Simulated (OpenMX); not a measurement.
MgO: equation of state with PBE

MgO:

```
Mg O
1.0
     0.00000    2.09700    2.09700
     2.09700    0.00000    2.09700
     2.09700    2.09700    0.00000
Mg O
1 1
Direct
  0.00000 0.00000 0.00000
  0.50000 0.50000 0.50000
```

The cell is a database's computed one.

| Property | Result |
| --- | --- |
| Program | OpenMX 3.8.5 |
| Task | equation of state |
| Functional | PBE |
| Potentials or basis | OpenMX 2013 PBE set, Mg7.0-s3p2d1, O6.0-s2p2d1, fixed grid of 32 × 32 × 32 points |
| k mesh | 11 × 11 × 11 |
| Occupations | fermi-dirac, width 0.05 eV |
| Spin | no spin polarisation |

```yaml
Equilibrium_volume: "9.82 Å³/atom (rough: see the caveat)"
Bulk_modulus: 135 GPa (rough)
```

Energy against volume, from the lowest point:
```csv
volume (Å³/atom),energy (meV/atom)
8.668,69.81
8.853,47.76
9.037,30.23
9.221,17.11
9.406,8.02
9.590,2.34
9.775,0.00
```

Caveat: the minimum lies near or beyond the end of the volumes run; volumes in these bases differ from converged ones by about 1 %, for some elements by several; the basis of atomic orbitals isn't converged, which shifts pressures, moduli and gaps.
